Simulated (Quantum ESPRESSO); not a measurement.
Crystal: Li2Se.

```
CELL_PARAMETERS angstrom
0.00000 3.00250 3.00250
3.00250 0.00000 3.00250
3.00250 3.00250 0.00000
ATOMIC_POSITIONS crystal
Se 0.00000 0.00000 0.00000
Li 0.75000 0.75000 0.75000
Li 0.25000 0.25000 0.25000
```

```yaml
Program: Quantum ESPRESSO 7.5
Task: single point
Functional: PBE
Potentials_or_basis: SSSP 1.3 efficiency PBE
Cutoff: 748 eV
Density_cutoff: 5987 eV
k_mesh: 8 × 8 × 8
Occupations: fermi-dirac, width 0.05 eV
Spin: no spin polarisation
```

On this cell: pressure 0.1 GPa; largest force zero by symmetry; band gap on the k mesh 2.97 eV, indirect (least direct gap 3.38 eV).

The same run follows on a disturbed copy (atoms moved at random, drawn with an rms of 0.05 Å):

```
Se Li
1.0
     0.00000    3.00250    3.00250
     3.00250    0.00000    3.00250
     3.00250    3.00250    0.00000
Se Li
1 2
Direct
  0.99757 0.99080 0.00374
  0.75222 0.75467 0.74806
  0.25245 0.24241 0.26134
```

Problem. What does the disturbed cell give?

Solution. The energy moves by +2.0 meV/atom; pressure 0.1 GPa; largest force 0.152 eV/Å; band gap on the k mesh 2.94 eV, indirect (least direct gap 3.34 eV).

Forces in eV/Å, atoms in the order of the input:
```
Se   0.080  0.060  0.115
Li  -0.037  0.024 -0.113
Li  -0.043 -0.084 -0.002
```

Stress tensor (GPa, compression positive):
```
 0.10  0.14 -0.10
 0.14  0.11  0.01
-0.10  0.01  0.09
```

A k mesh can miss the band edges.

Of two timed runs behind this (PBE single point; inputs of 3 atoms), the shorter took 22 s of wall time and the longer 90 s, on one thread of AMD EPYC 9R45 (Zen 5). Launch command of the longer: `OMP_NUM_THREADS=1 pw.x -in pw.in > pw.out`. The hosts were shared with other jobs, which can slow a run.
